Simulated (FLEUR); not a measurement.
# EuS under changes of volume

One of the cells (26.424 Å³/atom); the others are scaled copies at fixed shape and fractional positions:

```
CELL_PARAMETERS angstrom
0.00000 2.97850 2.97850
2.97850 0.00000 2.97850
2.97850 2.97850 0.00000
ATOMIC_POSITIONS crystal
Eu 0.00000 0.00000 0.00000
S 0.50000 0.50000 0.50000
```

```yaml
Program: FLEUR MaX-R8.1 (later development tree)
Functional: LDA
Potentials_or_basis: all-electron
Basis: FLAPW
Kmax: 4.52 1/bohr
k_mesh: 8 × 8 × 8
Occupations: fermi-dirac, width 0.05 eV
Spin: collinear spin, ferromagnetic start
Starting_moments: "[7.0, 0.0] μB"
```

```csv
volume (Å³/atom),energy over the lowest point (meV/atom),moment (μB per cell)
24.838,0.00,6.94
25.367,?,?
26.424,61.38,6.97
27.481,113.35,6.98
28.009,141.83,6.98
```

What does the run at 25.367 Å³/atom give?

Energy over the lowest point 17.84 meV/atom; moment 6.95 μB per cell.

Worked out: A Birch-Murnaghan fit of order 2 (a polynomial in V^(-2/3)) to the other rows has no minimum within the range. It gives 17.91 meV/atom at 25.367 Å³/atom, against the run's 17.84. A straight line through the other rows of the moment, of slope 0.0131 μB per Å³/atom, gives 6.95 μB, against the run's 6.95.

Energies are extrapolated to zero smearing.

Caveats: a cell with one magnetic atom can't hold antiferromagnetic order, which such compounds often take; without U or exact exchange the f levels are misplaced, which can close gaps and shift moments and volumes.

Cost: 5 timed runs behind this (LDA equation of state; inputs of 2 atoms) took 3.1 to 3.9 min of wall time each (median 3.4 min), on one thread of Arm Neoverse V1. Launch command: `inpgen -f crystal.txt -profile fastHighL; fleur_MPI`. The hosts were shared with other jobs, which can slow a run.
